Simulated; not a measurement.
CaFeO$_{2}$ at several levels of theory

One geometry, relaxed with PBE, and single points on it; plane waves with PAW potentials, scalar-relativistic unless the row names spin-orbit coupling. Meshes are on the primitive cell of 4 atoms. Gaps are the least over mesh and band path; pressure is positive in compression. Smearing is Gaussian, 0.10 eV.

```
Ca Fe O
1.0
     3.84080    0.00000    0.00000
     0.00000    3.84080    0.00000
     0.00000    0.00000    3.22470
Ca Fe O
1 1 2
Cartesian
  1.9204 1.9204 1.6124
  0.0000 0.0000 0.0000
  1.9204 0.0000 0.0000
  0.0000 1.9204 0.0000
```

```
 level cutoff (eV) k mesh gap (eV) pressure (GPa) largest moment (μB) rough cost with bands (core-min)
   PBE          420  12×12×12         0             0.0                 2.57                               1.7
r2SCAN          500  12×12×12         0             0.8                 3.09                                 4
 PBE+U          420  12×12×12         0            15.2                 3.26                                 3
PBEsol          420  12×12×12         0            -6.5                 2.55                               2.1
```

The state reached may not be the lowest one. The cell holds one magnetic atom, so it can only be ferromagnetic; an antiferromagnetic order may lie lower.

Hardware used for the timed runs behind this: one thread of Arm Neoverse V1. The hosts were shared, and the program was a development build.
